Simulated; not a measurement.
## From SrGa2H2 to BaGa2H2

```
Ga H Sr
1.0
     2.21758    3.84097    0.00000
    -2.21759    3.84097    0.00000
     0.00000    0.00000    4.74389
Ga H Sr
2 2 1
Direct
  0.33330 0.33340 0.46560
  0.66670 0.66660 0.53440
  0.33330 0.33340 0.10670
  0.66670 0.66660 0.89330
  0.00000 0.00000 0.00000
```

All energies were calculated with an electronic-structure code (PBEsol; 420 eV; 9×9×7 Γ-centred mesh; fermi-dirac occupations of width 0.100 eV). Spin: none. Single points at fixed atoms.

Now every Sr is replaced by Ba on the same fractional sites, and the cell goes from 16.16 to 17.71 Å³ an atom (a = 4.573 Å, b = 4.573 Å, c = 4.891 Å, α = 90.00°, β = 90.00°, γ = 60.00°; 9×9×7 Γ-centred mesh, fermi-dirac occupations of width 0.100 eV).

Problem. Give the results for both cells and read them.

Solution. The runs give:

| quantity | SrGa2H2 | BaGa2H2 |
| --- | --- | --- |
| pressure (GPa) | -3.1 | -3.3 |
| formation energy (eV/atom) | -0.462 | -0.493 |

Mean Bader charges in e: Sr +1.41 becomes Ba +1.28; Ga -0.18 → -0.14, H -0.52 → -0.50. Ba is about as electronegative as Sr (Pauling 0.89 against 0.95), in the same group; its site ends 0.13 e more negative, which electronegativity alone doesn't explain. Neither shows a clear gap on its mesh.

Origins: SrGa2H2, a database entry at a slightly scaled volume; BaGa2H2, a known structure type with other elements put in, at an estimated volume. An invented cell need not be a known compound.

Caveats: atoms and cells are not relaxed; pressure is positive in compression; a dash marks a value that doesn't apply or isn't given.

Of two timed runs behind this (inputs of 5 atoms), the shorter took 49 s of wall time and the longer 63 s, on one thread (processor not recorded). The program was a development build.
